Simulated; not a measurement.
# YAu: a hydrostatic pressure series

The task here is to estimate one member of a computed series from the others.

Computed with an electronic-structure code (DFT r2SCAN, scalar-relativistic, plane waves, PAW, unless a step's input says otherwise).

1 further run of the same task is left out (set aside as unsound or not needed).

### The starting structure

It takes space group Pm-3m (No. 221, cubic). Conventional cell: a = 3.585 Å, b = 3.585 Å, c = 3.585 Å, α = 90.00°, β = 90.00°, γ = 90.00°. Y (site symmetry m-3m) has 8 Au at 3.10 Å as nearest neighbours. Au (site symmetry m-3m) is surrounded by 8 Y at 3.10 Å.

Structure file:

```
Y Au
1.0
     3.58495    0.00000    0.00000
     0.00000    3.58495    0.00000
     0.00000    0.00000    3.58495
Y Au
1 1
Direct
  0.50000 0.50000 0.50000
  0.00000 0.00000 0.00000
```

This cell was relaxed beforehand with the same method: volume 23.04 Å³/atom, gap on the mesh none (metal).

Set-up of the first run:

The input, input.yaml:

```yaml
crystal:
  lattice:
    - [3.6189286629, 0.0, 0.0]
    - [0.0, 3.6189286629, 0.0]
    - [0.0, 0.0, 3.6189286629]
  atoms:
    - { symbol: "Y", position: [0.5, 0.5, 0.5] }
    - { symbol: Au, position: [0.0, 0.0, 0.0] }
basis:
  ecutwfc: 500
kpoints:
  mp_grid: { grid: [12, 12, 12] }
hamiltonian:
  xc: r2scan
scf:
  occupations: { method: gaussian, width: 0.1 }
output:
  forces: true
  stress: true
  eigenvalues: true
  write_density: true
  write_potential: true
  elf: true
  volumetric_format: npy
relax:
  adjacent_minimum: "off"
  f_tol: 0.008
  max_steps: 50
  cell: { stress_tol: 0.08, p_target: -3.0 }
```

Started as:

```sh
dft run input.yaml --threads 1 --pin off --max-ram 2560MiB --backend cpu --events-out ev --progress --plain --runs-dir out
```

Steps of the session up to this table: -3 GPa; 3 GPa; 8 GPa; Relaxing at 15 GPa; 30 GPa; Target pressure 60 GPa.

One of the session's tables, all rows but one given; the rest of the session is left out.

Lengths are those of the vectors of the cell that was run:

| P (GPa) | V (Å³/atom) | a (Å) | b (Å) | c (Å) | ΔH (eV/atom) |
| --- | --- | --- | --- | --- | --- |
| -3 | 23.83 | 3.626 | 3.626 | 3.626 | -0.439 |
| 0 | 23.04 | 3.585 | 3.585 | 3.585 | 0.000 |
| 3 | 22.37 | 3.550 | 3.550 | 3.550 | 0.425 |
| 8 | ? | ? | ? | ? | ? |
| 15 | 20.43 | 3.444 | 3.444 | 3.444 | 2.022 |
| 30 | 18.82 | 3.351 | 3.351 | 3.351 | 3.855 |
| 60 | 16.72 | 3.222 | 3.222 | 3.222 | 7.167 |

Estimate the missing values for P (GPa) = 8.

Worked estimate for «V (Å³/atom)». A straight line through the neighbours (3, 22.37) and (15, 20.43) gives 22.37 + (20.43 − 22.37) × (8 − 3) / (15 − 3) = 21.56; a parabola fitted to 4 rows on both sides gives 21.50.

The run gave: V (Å³/atom): 21.45; a (Å): 3.501; b (Å): 3.501; c (Å): 3.501; ΔH (eV/atom): 1.108. In «V (Å³/atom)» the line misses by +0.11 and the parabola by +0.05.

ΔH is E + PV over the energy at zero pressure; a, b and c are the vectors of the computed cell. 

Cost: 7 timed runs behind this (inputs of 2 atoms) needed 33 to 44 s of wall time each (median 36 s), on one thread of Arm Neoverse V2. For example: r2SCAN cell relaxation, 44 s. The hosts were shared, and the program was a development build.
